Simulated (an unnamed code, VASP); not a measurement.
**One calculation of Nb2N, two programs**

Contents of INCAR:

```
SYSTEM = Nb2N
PREC = Accurate ; ENCUT = 520
EDIFF = 1E-7 ; ISMEAR = 0
SIGMA = 0.1 ; LREAL = .False.
LASPH = .True. ; NELM = 80
ALGO = Fast ; ISIF = 2
LWAVE = .False. ; LCHARG = .False.
GGA = PE ; NBANDS = 22
```

File KPOINTS:

```
Automatic mesh
0
Gamma
  9 9 6
  0 0 0
```

Contents of POSCAR:

```
Nb2N
1.0
    3.1574200603      0.0000000000      0.0000000000
   -1.5787100301      2.7344059826      0.0000000000
    0.0000000000      0.0000000000      4.8566930000
Nb N
2 1
Direct
    0.6666666667      0.3333333333      0.2524200000
    0.3333333333      0.6666666667      0.7475800000
    0.0000000000      0.0000000000      0.5000000000
```

Input for the unnamed code:

```yaml
crystal:
  lattice:
    - [3.1574200603, 0.0, 0.0]
    - [-1.5787100301, 2.7344059826, 0.0]
    - [0.0, 0.0, 4.856693]
  atoms:
    - { symbol: Nb, position: [0.6666666667, 0.3333333333, 0.25242] }
    - { symbol: Nb, position: [0.3333333333, 0.6666666667, 0.74758] }
    - { symbol: "N", position: [0.0, 0.0, 0.5] }
basis:
  ecutwfc: 420
kpoints:
  mp_grid: { grid: [9, 9, 6] }
hamiltonian:
  xc: pbe
scf:
  occupations: { method: gaussian, width: 0.1 }
  max_iter: 30
  convergence: { dr2_threshold: "1e-6 eV" }
output:
  forces: true
  stress: true
  eigenvalues: true
```

Alike in both runs: task single point; functional PBE; k mesh 9 × 9 × 6; occupations gaussian, width 0.1 eV; no spin polarisation.

|  | VASP | unnamed code |
| --- | --- | --- |
| version | VASP 6.6.1 | unnamed code |
| potentials or method | VASP PAW PBE potentials, release 64 (Nb_sv, N) | scalar-relativistic, plane waves, PAW |
| plane-wave cutoff (eV) | 520 | 420 |
| valence electrons in the cell | 31 | 31 |

The unnamed code gave:

| Item | Value |
| --- | --- |
| gap on the k mesh at the Fermi level (eV) | none |
| pressure (GPa) | -3.4 |
| largest component of the traceless stress (GPa) | 0.99 |
| rms of the force components (eV/Å) | 0.142 |

Question: Estimate VASP's values.

Answer: gap on the k mesh at the Fermi level (eV): none; pressure (GPa): -3.9; largest component of the traceless stress (GPa): 0.99; rms of the force components (eV/Å): 0.144.

Atom by atom the forces differ by 0.002 eV/Å (rms over components). A gap of «none» marks a metal or a gap that the smearing closes. The functional is the same, so the differences come from potentials, cutoffs and numerics. The unnamed code warned: «force_scf_threshold_loose».

Cost of the runs:

|  | unnamed code | VASP |
| --- | --- | --- |
| wall time | 2.2 s | not given |
| run on | 1 thread | 1 core |
| processor | not recorded | Intel Xeon Platinum 8488C (Sapphire Rapids) |
| launch command | `dft run input.yaml --threads 1 --pin off --max-ram 1331MiB --backend cpu --events-out ev --progress --plain --runs-dir out` | `mpirun -np 1 vasp_std > vasp.out` |

Each time is that of a single run on a shared host, so it is rough. A time includes anything else that the run computed. The unnamed code was a development build. These times show the scale of the cost.
